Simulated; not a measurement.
**H3ClO under strains and displacements**

Method: DFT PBE, scalar-relativistic, plane waves, PAW.

Cutoff 420 eV; k points 6×6×6 on the computed 5-atom cell (Γ-centred); Gaussian smearing, width 0.02 eV; no spin polarisation.

Reference cell:

```
H Cl O
1.0
     2.39093    1.38041    3.48319
    -2.39093    1.38041    3.48319
     0.00000   -2.76081    3.48319
H Cl O
3 1 1
Direct
  0.64837 0.29677 0.29677
  0.29677 0.64837 0.29677
  0.29677 0.29677 0.64837
  0.01532 0.01532 0.01532
  0.44679 0.44679 0.44679
```

Each variant moves atoms of this cell by the vectors given, if any (Å), and then applies a symmetric strain (tensor components, Cartesian axes). The reference cell isn't relaxed at this level. Energies are per atom at zero smearing, counted from the reference cell. Pressure is positive in compression.

1. strain (xx yy zz yz xz xy, %) -0.33 -0.33 -6.33 0.00 0.00 0.00; moves: H1 (-0.106, -0.061, 0.012); H2 (0.106, -0.061, 0.012); H3 (0.000, 0.122, 0.012); Cl4 (0.000, 0.000, -0.384); O5 (0.000, 0.000, 0.347)
2. strain (xx yy zz yz xz xy, %) 4.78 4.58 1.68 0.20 0.34 0.17; moves: H1 (-0.014, -0.008, -0.072); H2 (0.116, -0.186, -0.009); H3 (-0.103, 0.194, -0.009); Cl4 (0.033, 0.019, 0.088); O5 (-0.032, -0.018, 0.002)
3. strain (xx yy zz yz xz xy, %) 3.36 3.36 4.86 0.00 0.00 0.00; moves: H1 (0.015, 0.009, -0.022); H2 (-0.015, 0.009, -0.022); H3 (0.000, -0.017, -0.022); Cl4 (0.000, 0.000, 0.035); O5 (0.000, 0.000, 0.031)
4. no strain; moves: O5 (0.032, 0.032, 0.003)
5. no strain; moves: Cl4 (0.358, 0.031, -0.107)
6. strain (xx yy zz yz xz xy, %) 1.35 1.35 10.35 0.00 0.00 0.00; moves: H1 (-0.011, -0.033, -0.043); H2 (0.034, 0.007, -0.043); H3 (-0.023, 0.026, -0.043); Cl4 (0.000, 0.000, 0.049); O5 (0.000, 0.000, 0.080)
7. strain (xx yy zz yz xz xy, %) 3.02 1.32 4.40 -2.31 -4.00 1.47; moves: H1 (-0.028, -0.016, 0.039); H2 (0.009, 0.020, -0.015); H3 (0.022, -0.002, -0.015); Cl4 (0.010, 0.006, 0.004); O5 (-0.013, -0.008, -0.013)
8. strain (xx yy zz yz xz xy, %) -2.23 -5.08 -1.93 -0.39 -0.83 0.76; moves: H1 (0.009, -0.004, 0.005); H2 (-0.013, -0.009, 0.022); H3 (-0.004, -0.008, 0.032); Cl4 (0.014, 0.015, -0.016); O5 (-0.006, 0.007, -0.043)
9. strain (xx yy zz yz xz xy, %) -0.21 -0.21 8.79 0.00 0.00 0.00; moves: H1 (-0.040, -0.023, 0.077); H2 (0.040, -0.023, 0.077); H3 (0.000, 0.046, 0.077); Cl4 (0.000, 0.000, 0.061); O5 (0.000, 0.000, -0.291)
10. strain (xx yy zz yz xz xy, %) 5.68 5.68 2.68 0.00 0.00 0.00; moves: H1 (0.030, 0.017, -0.009); H2 (-0.030, 0.017, -0.009); H3 (0.000, -0.034, -0.009); Cl4 (0.000, 0.000, 0.027); O5 (0.000, 0.000, 0.001)
11. strain (xx yy zz yz xz xy, %) 2.24 2.24 0.74 0.00 0.00 0.00; moves: H1 (-0.008, -0.004, 0.019); H2 (0.008, -0.004, 0.019); H3 (0.000, 0.009, 0.019); Cl4 (0.000, 0.000, 0.001); O5 (0.000, 0.000, -0.057)
12. strain (xx yy zz yz xz xy, %) 4.49 4.83 -4.34 1.74 -3.02 0.29; moves: H1 (-0.033, -0.021, 0.007); H2 (-0.067, 0.039, -0.104); H3 (0.002, 0.039, 0.007); Cl4 (0.096, -0.056, -0.038); O5 (0.002, -0.001, 0.128)

The reference cell has pressure 0.10 GPa, largest force 0.056 eV/Å and gap 5.49 eV.

```csv
variant,ΔE (meV/atom),P (GPa),largest force (eV/Å),gap on mesh (eV),space group
1,169.0,-3.47,4.81,4.31,R3m
2,259.3,7.15,9.59,4.67,Cm
3,48.0,-5.65,2.16,5.13,R3m
4,9.8,0.16,2.24,5.48,P1
5,42.5,0.75,1.91,5.28,P1
6,49.9,-4.17,3.22,5.11,R3
7,16.7,-1.69,2.02,5.18,Cm
8,46.7,7.53,2.54,5.90,P1
9,169.3,9.71,4.23,5.34,R3m
10,83.8,-7.33,2.00,4.97,R3m
11,7.2,-0.56,0.57,5.29,R3m
12,81.9,-6.43,3.13,4.87,Cm
```

Each cell of H3ClO holds layers, chains or molecules, and where no dispersion correction was added their binding is poorly described.

Timing: 13 timed runs behind this (PBE single point; inputs of 5 atoms) needed 2.7 to 14 s of wall time each (median 5.6 s), on one thread (processor not recorded). The program was a development build.
